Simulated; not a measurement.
# Ba2PdO3 (Immm) under several functionals

Plane-wave DFT with scalar-relativistic PAW potentials. The same structure was relaxed (cell and atoms, symmetry kept) in separate runs at each level. No spin polarisation.

Q: How do the levels PBE, PBEsol, r2SCAN compare?

A:
| level | cutoff (eV) | k mesh | V (Å³/atom) | a (Å) | b (Å) | c (Å) | gap (eV) |
| --- | --- | --- | --- | --- | --- | --- | --- |
| PBEsol | 420 | 12×12×12 | 16.975 | 3.810 | 4.065 | 13.153 | 0.00 |
| r2SCAN | 500 | 12×12×12 | 17.505 | 3.847 | 4.101 | 13.314 | 0.29 |
| PBE | 420 | 12×12×12 | 17.842 | 3.873 | 4.134 | 13.373 | 0.00 |

The usual order of volumes, PBEsol < PBE, holds here (16.975, 17.842 Å³/atom). As a rule PBEsol, built on the gradient expansion of slowly varying densities, lies between LDA and PBE; PBE's stronger gradient term for exchange weakens bonds. r2SCAN lies 1.9 % under PBE in volume. Each gap belongs to its own cell, so it mixes the functional's effect with that of the volume; gaps are the least found on the k mesh or on a band path.

Spin-orbit coupling is left out, which matters for the bands of heavy elements. Spin polarisation was left out, and a magnetic state may lie lower.

Wall time of the runs with 6 atoms in the input: PBE cell relaxation, 8.5 min on one thread of Intel Xeon Platinum 8259CL (Skylake/Cascade Lake); PBEsol cell relaxation, 11 min on one thread of Arm Neoverse V1; r2SCAN cell relaxation, 19 min on one thread of Arm Neoverse V1. Each time covers all that its run computed. The hosts were shared, and the program was a development build.
